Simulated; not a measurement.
Runs of the program on Sn2Pt. Symmetry: Fm-3m, No. 225, cubic system. The conventional cell has a = 6.425 Å, b = 6.425 Å, c = 6.425 Å, α = 90.00°, β = 90.00°, γ = 90.00°. Around Pt (site symmetry m-3m) lie 8 Sn at 2.78 Å. Sn (site symmetry -43m) is surrounded by 4 Pt at 2.78 Å.

```csv
task,level,potentials or basis,cutoff (eV),basis error allowed,pressure (GPa),V0 of scaled cells (Å³/atom),B0 (GPa)
equation of state,PBEsol,"all-electron LAPW, scalar-relativistic",-,0.002 eV/atom,-,22.43,110
equation of state,LDA,"all-electron LAPW, scalar-relativistic",-,0.002 eV/atom,-,21.93,117
band structure,PBEsol,"all-electron LAPW, scalar-relativistic",245,0.002 eV/atom,1.7,-,-
band structure,LDA,"all-electron LAPW, scalar-relativistic",245,0.002 eV/atom,(b),-,-
band structure,PBEsol,"all-electron LAPW, inner shells corrected to Dirac's equation",245,0.002 eV/atom,1.7,-,-
band structure,PBEsol,all-electron PAW datasets made for the crystal,260,-,1.7,-,-
band structure,PBEsol,"all-electron LAPW, non-relativistic",245,0.002 eV/atom,(a),-,-
```

Alike in all rows: no spin polarisation; cell as given; k mesh 7 × 7 × 7; smearing fermi-dirac 0.05 eV.

Estimate the missing entries.

(a) 9.2; (b) -0.9.

Caveats: relativity is left out, which matters for the heavier elements (some runs).

Not every run made on this cell is shown here.

Wall-clock times with 3 atoms in the input: LDA band structure, 15 s; PBEsol band structure (4 runs), 11 to 18 s each; LDA equation of state, 44 s; PBEsol equation of state, 52 s. They ran on 2 threads of various AMD EPYC and Arm Neoverse processors. The times give a sense of scale, and aren't a controlled comparison. The hosts were shared, so the times are rough. The program was a development build.
